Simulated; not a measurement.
MnIr:

```
Ir Mn
1.0
     2.72590    0.00000    0.00000
     0.00000    2.72590    0.00000
     0.00000    0.00000    3.64300
Ir Mn
1 1
Cartesian
  0.0000 0.0000 0.0000
  1.3629 1.3629 1.8215
```

Base run:

| Property | Result |
| --- | --- |
| Program | unnamed code |
| Functional | PBE |
| Potentials or basis | built-in PAW |
| Cutoff | 420 eV (not typed: the program's choice for these potentials) |
| k mesh | 10 × 10 × 7 |
| Occupations | fermi-dirac, width 0.05 eV |
| Spin | no spin polarisation |

Its results: band gap on the k mesh none (metal or under the smearing width); pressure -17.1 GPa.

The run is repeated on the same cell with these changes: spin from no spin polarisation to collinear spin, ferrimagnetic start. What comes out?

Band gap on the k mesh none (metal or under the smearing width); pressure -10.3 GPa; net moment -1.59 μB per cell; site moments Ir +0.13; Mn -1.73 μB.

Of two timed runs behind this (PBE single point; inputs of 2 atoms), the shorter took 1.1 s of wall time and the longer 5 s, on 2 threads of Arm Neoverse V2. The hosts were shared, and the program was a development build.
